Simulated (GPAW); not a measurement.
Write an ASE script for GPAW 26.7.0 that does the following.

- Task: equation of state
- Functional: LDA
- Potentials or basis: the program's PAW data sets (release 1.2.1) made for this functional
- Cutoff: 800 eV
- Basis: pw
- k mesh: 6 × 6 × 6
- Occupations: fermi-dirac, width 0.05 eV
- Spin: no spin polarisation
- Maxiter: 150
- Eos scales: [0.94, 0.96, 0.98, 1.0, 1.02, 1.04, 1.06]

The structure of LaBi lies in LaBi.cif:

```cif
data_LaBi
_cell_length_a 6.56500000
_cell_length_b 6.56500000
_cell_length_c 6.56500000
_cell_angle_alpha 90.00000000
_cell_angle_beta 90.00000000
_cell_angle_gamma 90.00000000
_space_group_name_H-M_alt 'Fm-3m'
_space_group_name_Hall '-F 4 2 3'
_space_group_IT_number 225
loop_
_space_group_symop_operation_xyz
'x,y,z'
'-x,-y,-z'
'-y,x,z'
'y,-x,-z'
'-x,-y,z'
'x,y,-z'
'y,-x,z'
'-y,x,-z'
'x,-y,-z'
'-x,y,z'
'-y,-x,-z'
'y,x,z'
'-x,y,-z'
'x,-y,z'
'y,x,-z'
'-y,-x,z'
'z,x,y'
'-z,-x,-y'
'z,-y,x'
'-z,y,-x'
'z,-x,-y'
'-z,x,y'
'z,y,-x'
'-z,-y,x'
'-z,x,-y'
'z,-x,y'
'-z,-y,-x'
'z,y,x'
'-z,-x,y'
'z,x,-y'
'-z,y,x'
'z,-y,-x'
'y,z,x'
'-y,-z,-x'
'x,z,-y'
'-x,-z,y'
'-y,z,-x'
'y,-z,x'
'-x,z,y'
'x,-z,-y'
'-y,-z,x'
'y,z,-x'
'-x,-z,-y'
'x,z,y'
'y,-z,-x'
'-y,z,x'
'x,-z,y'
'-x,z,-y'
'x,y+1/2,z+1/2'
'-x,-y+1/2,-z+1/2'
'-y,x+1/2,z+1/2'
'y,-x+1/2,-z+1/2'
'-x,-y+1/2,z+1/2'
'x,y+1/2,-z+1/2'
'y,-x+1/2,z+1/2'
'-y,x+1/2,-z+1/2'
'x,-y+1/2,-z+1/2'
'-x,y+1/2,z+1/2'
'-y,-x+1/2,-z+1/2'
'y,x+1/2,z+1/2'
'-x,y+1/2,-z+1/2'
'x,-y+1/2,z+1/2'
'y,x+1/2,-z+1/2'
'-y,-x+1/2,z+1/2'
'z,x+1/2,y+1/2'
'-z,-x+1/2,-y+1/2'
'z,-y+1/2,x+1/2'
'-z,y+1/2,-x+1/2'
'z,-x+1/2,-y+1/2'
'-z,x+1/2,y+1/2'
'z,y+1/2,-x+1/2'
'-z,-y+1/2,x+1/2'
'-z,x+1/2,-y+1/2'
'z,-x+1/2,y+1/2'
'-z,-y+1/2,-x+1/2'
'z,y+1/2,x+1/2'
'-z,-x+1/2,y+1/2'
'z,x+1/2,-y+1/2'
'-z,y+1/2,x+1/2'
'z,-y+1/2,-x+1/2'
'y,z+1/2,x+1/2'
'-y,-z+1/2,-x+1/2'
'x,z+1/2,-y+1/2'
'-x,-z+1/2,y+1/2'
'-y,z+1/2,-x+1/2'
'y,-z+1/2,x+1/2'
'-x,z+1/2,y+1/2'
'x,-z+1/2,-y+1/2'
'-y,-z+1/2,x+1/2'
'y,z+1/2,-x+1/2'
'-x,-z+1/2,-y+1/2'
'x,z+1/2,y+1/2'
'y,-z+1/2,-x+1/2'
'-y,z+1/2,x+1/2'
'x,-z+1/2,y+1/2'
'-x,z+1/2,-y+1/2'
'x+1/2,y,z+1/2'
'-x+1/2,-y,-z+1/2'
'-y+1/2,x,z+1/2'
'y+1/2,-x,-z+1/2'
'-x+1/2,-y,z+1/2'
'x+1/2,y,-z+1/2'
'y+1/2,-x,z+1/2'
'-y+1/2,x,-z+1/2'
'x+1/2,-y,-z+1/2'
'-x+1/2,y,z+1/2'
'-y+1/2,-x,-z+1/2'
'y+1/2,x,z+1/2'
'-x+1/2,y,-z+1/2'
'x+1/2,-y,z+1/2'
'y+1/2,x,-z+1/2'
'-y+1/2,-x,z+1/2'
'z+1/2,x,y+1/2'
'-z+1/2,-x,-y+1/2'
'z+1/2,-y,x+1/2'
'-z+1/2,y,-x+1/2'
'z+1/2,-x,-y+1/2'
'-z+1/2,x,y+1/2'
'z+1/2,y,-x+1/2'
'-z+1/2,-y,x+1/2'
'-z+1/2,x,-y+1/2'
'z+1/2,-x,y+1/2'
'-z+1/2,-y,-x+1/2'
'z+1/2,y,x+1/2'
'-z+1/2,-x,y+1/2'
'z+1/2,x,-y+1/2'
'-z+1/2,y,x+1/2'
'z+1/2,-y,-x+1/2'
'y+1/2,z,x+1/2'
'-y+1/2,-z,-x+1/2'
'x+1/2,z,-y+1/2'
'-x+1/2,-z,y+1/2'
'-y+1/2,z,-x+1/2'
'y+1/2,-z,x+1/2'
'-x+1/2,z,y+1/2'
'x+1/2,-z,-y+1/2'
'-y+1/2,-z,x+1/2'
'y+1/2,z,-x+1/2'
'-x+1/2,-z,-y+1/2'
'x+1/2,z,y+1/2'
'y+1/2,-z,-x+1/2'
'-y+1/2,z,x+1/2'
'x+1/2,-z,y+1/2'
'-x+1/2,z,-y+1/2'
'x+1/2,y+1/2,z'
'-x+1/2,-y+1/2,-z'
'-y+1/2,x+1/2,z'
'y+1/2,-x+1/2,-z'
'-x+1/2,-y+1/2,z'
'x+1/2,y+1/2,-z'
'y+1/2,-x+1/2,z'
'-y+1/2,x+1/2,-z'
'x+1/2,-y+1/2,-z'
'-x+1/2,y+1/2,z'
'-y+1/2,-x+1/2,-z'
'y+1/2,x+1/2,z'
'-x+1/2,y+1/2,-z'
'x+1/2,-y+1/2,z'
'y+1/2,x+1/2,-z'
'-y+1/2,-x+1/2,z'
'z+1/2,x+1/2,y'
'-z+1/2,-x+1/2,-y'
'z+1/2,-y+1/2,x'
'-z+1/2,y+1/2,-x'
'z+1/2,-x+1/2,-y'
'-z+1/2,x+1/2,y'
'z+1/2,y+1/2,-x'
'-z+1/2,-y+1/2,x'
'-z+1/2,x+1/2,-y'
'z+1/2,-x+1/2,y'
'-z+1/2,-y+1/2,-x'
'z+1/2,y+1/2,x'
'-z+1/2,-x+1/2,y'
'z+1/2,x+1/2,-y'
'-z+1/2,y+1/2,x'
'z+1/2,-y+1/2,-x'
'y+1/2,z+1/2,x'
'-y+1/2,-z+1/2,-x'
'x+1/2,z+1/2,-y'
'-x+1/2,-z+1/2,y'
'-y+1/2,z+1/2,-x'
'y+1/2,-z+1/2,x'
'-x+1/2,z+1/2,y'
'x+1/2,-z+1/2,-y'
'-y+1/2,-z+1/2,x'
'y+1/2,z+1/2,-x'
'-x+1/2,-z+1/2,-y'
'x+1/2,z+1/2,y'
'y+1/2,-z+1/2,-x'
'-y+1/2,z+1/2,x'
'x+1/2,-z+1/2,y'
'-x+1/2,z+1/2,-y'
loop_
_atom_site_label
_atom_site_type_symbol
_atom_site_symmetry_multiplicity
_atom_site_Wyckoff_symbol
_atom_site_fract_x
_atom_site_fract_y
_atom_site_fract_z
_atom_site_occupancy
Bi1 Bi 4 b 0.5000000000 0.0000000000 0.0000000000 1
La1 La 4 a 0.0000000000 0.0000000000 0.0000000000 1
```

One way to write it, as run:

run.py

```python
import spglib
from ase import Atoms
from ase.eos import EquationOfState
from ase.io import Trajectory, read
from ase.units import GPa
from gpaw import GPAW, PW

atoms = read('LaBi.cif')
cell, positions, numbers = spglib.find_primitive(
    (atoms.cell[:], atoms.get_scaled_positions(), atoms.numbers), symprec=1e-4)
atoms = Atoms(numbers, cell=cell, scaled_positions=positions, pbc=True)

traj = Trajectory('eos.traj', 'w')
volumes, energies = [], []
for x in [0.94, 0.96, 0.98, 1.0, 1.02, 1.04, 1.06]:
    a = atoms.copy()
    a.set_cell(atoms.cell * x**(1 / 3), scale_atoms=True)
    calc = GPAW(mode=PW(800),
                xc='LDA',
                kpts={'size': (6, 6, 6), 'gamma': True},
                occupations={'name': 'fermi-dirac', 'width': 0.05},
                nbands=27,
                convergence={'density': 1e-05, 'energy': 1e-05},
                maxiter=150,
                txt=f'eos-{x:.2f}.txt')
    a.calc = calc
    energies.append(a.get_potential_energy(force_consistent=True))
    volumes.append(a.get_volume())
    p = -a.get_stress()[:3].mean() / GPa
    calc.write(f'eos-{x:.2f}.gpw')
    traj.write(a)
    print(f'{x:.2f} {volumes[-1]:10.4f} A^3 {energies[-1]:14.6f} eV {p:9.3f} GPa', flush=True)

v0, e0, B = EquationOfState(volumes, energies, eos='birchmurnaghan').fit()
print(f'V0 = {v0:.4f} A^3, E0 = {e0:.6f} eV, B0 = {B / GPa:.2f} GPa')
```

Potentials or basis: the program's PAW data sets (release 1.2.1) made for this functional, pw.

The run is started by

```bash
$ OMP_NUM_THREADS=1 python run.py
```

It gave:

```json
{"Equilibrium volume": "34.41 Å³/atom", "Bulk modulus": "56 GPa", "Pressure derivative of the bulk modulus": "4.1"}
```

Caveat: one-centre terms of the f shell are cut off.

Run time: 2.4 min on 1 thread of AMD EPYC 7R43 64-Core Processor (Zen 3), on a shared host, peak memory 0.51 GiB.
